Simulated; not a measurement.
Space group C2/c (No. 15). a = 9.313 Å, b = 4.808 Å, c = 9.092 Å, α = 90.00°, β = 117.98°, γ = 90.00°
```tsv
atom	site	symmetry	x	y	z
Ba	4e	2	0.0000	0.1400	0.7500
S	8f	1	0.6607	0.8564	0.5207
```

Equation of state of this BaS2 structure (not necessarily the ground state), with shape and atoms relaxed at each volume where symmetry leaves them free. Level of theory: DFT PBE, scalar-relativistic, plane waves, PAW.

Settings: cutoff 420 eV, Γ-centred mesh 8×8×4 on the computed 6-atom cell, Gaussian smearing of 0.02 eV; no spin polarisation.

| V (Å³/atom) | E − E(largest V) (meV/atom) | P (GPa) | gap on mesh (eV) |
| --- | --- | --- | --- |
| 26.366 | 31.85 | 5.84 | 1.47 |
| 27.264 | 4.33 | 4.02 | 1.48 |
| 28.163 | -13.72 | 2.46 | 1.50 |
| 29.062 | -23.68 | 1.13 | 1.53 |
| 29.961 | -26.76 | 0.00 | 1.55 |
| 30.860 | -24.02 | -0.95 | 1.57 |
| 31.759 | -16.39 | -1.74 | 1.60 |
| 32.957 | 0.00 | -2.59 | 1.63 |

Problem. Fit a third-order Birch–Murnaghan equation to E(V).

Solution. V0 = 29.97 Å³/atom, B0 = 34 GPa, B0' = 4.6.

Spin-orbit coupling is left out, which matters for the bands of heavy elements.

Cost: 8 runs of about 13 core-minutes in all, on Arm Neoverse V1 (shared hosts).